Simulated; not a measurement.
**Bi2Pd**

The computed numbers are results of PBE, scalar-relativistic (no spin polarisation) in a plane-wave PAW code at 420 eV, Γ-centred 8×8×6 mesh, 0.05 eV Gaussian smearing; PAW files: the program's generated set soft_2.

```yaml
crystal:
  lattice:
    - [6.46546, -2.16610, -0.04356]
    - [6.46546, 2.16610, -0.04356]
    - [-1.29015, 0.00000, 5.61847]
  atoms:
    - { symbol: Bi, position: [0.15919, 0.15919, 0.31568] }
    - { symbol: Bi, position: [0.84081, 0.84081, 0.68432] }
    - { symbol: Bi, position: [0.57304, 0.57304, 0.79394] }
    - { symbol: Bi, position: [0.42696, 0.42696, 0.20606] }
    - { symbol: Pd, position: [0.22333, 0.22333, 0.83209] }
    - { symbol: Pd, position: [0.77667, 0.77667, 0.16791] }
```

The chain of runs began from a cell as deposited in COD, expanded in volume.

**Question.** Which orbitals carry the states at the Fermi level, and how many states are there?

**Answer.** Within 0.1 eV of it: Bi 6p 78 %, Pd 4d 17 % (shares among the projected shells). The density of states at the Fermi level is about 2.3 states/eV per cell, averaged over 0.3 eV.

Density of states (tetrahedra, averaged over 0.5 eV; states/eV per cell of 6 atoms; energy in eV from the Fermi level):

```tsv
E (eV)	DOS
-5.60	0.2
-5.10	2.1
-4.60	5.7
-4.10	6.4
-3.60	9.2
-3.10	9.0
-2.60	10.2
-2.10	7.7
-1.60	4.4
-1.10	3.8
-0.60	3.6
-0.10	2.5
0.40	2.8
0.90	2.9
1.40	3.2
1.90	3.7
2.40	3.4
2.90	4.1
3.40	3.0
3.90	1.4
4.40	2.7
4.90	2.9
```

For elements this heavy, spin–orbit coupling would shift levels and gaps; it isn't included here. The relaxed cell is 5 % larger in volume than the cell of this structure in the Crystallography Open Database (24.95 Å³/atom, 1957).

Time and hardware: the PBE single point behind this (6 atoms in its input) took 1.8 min (wall time) on 4 threads of AMD EPYC 7R43 (Zen 3), with a peak memory of 2.5 GiB. Command: `dft run input.yaml --threads 4 --pin off --max-ram 7168MiB --backend cpu --events-out ev --progress --plain --runs-dir out`. The host was shared, so the time is rough. The program was a development build.
